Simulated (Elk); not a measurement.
**Cu2Se in Elk: tuning mixer**

The system is Cu2Se.

```
Se Cu
1.0
     0.00000    2.90101    2.90101
     2.90101    0.00000    2.90101
     2.90101    2.90101    0.00000
Se Cu
1 2
Direct
  0.00000 0.00000 0.00000
  0.25000 0.25000 0.25000
  0.75000 0.75000 0.75000
```

The cell comes from a database or a generator and needn't be the stable form of this composition.

* Program: Elk 11.2.3 (patched build)
* Task: tuning run
* Functional: PBE
* Potentials or basis: APW+lo
* rgkmax: 8
* k mesh: 8 × 8 × 8
* Occupations: fermi-dirac, width 0.05 eV
* Spin: no spin polarisation

These are the settings of the first run; the series varies mixer, with any setting tied to it.

Hardware: 16 threads of Arm Neoverse N1.

```csv
mixer,energy less the last converged row (meV/atom),SCF cycles,wall time (s),peak memory (GiB)
Broyden,0.00,19,9.8,0.3
"Broyden, history 3",0.00,17,8.8,0.3
"Broyden, history 10",0.00,20,10,0.3
adaptive linear,0.00,28,14,0.3
"adaptive linear, beta0 0.2",0.11,24,12,0.3
linear 0.1,not converged,-,-,-
linear 0.3,-0.07,38,18,0.3
Broyden on the density,0.00,29,14,0.37
```

Fastest here: Broyden, history 3 (8.8 s), level within noise with Broyden, Broyden, history 10; slowest of those that converged: linear 0.3 (18 s). These are single runs, one after another on one machine, so differences under about a fifth mean little.

Caveat: the run has no spin polarisation; some core charge leaks from the spheres.
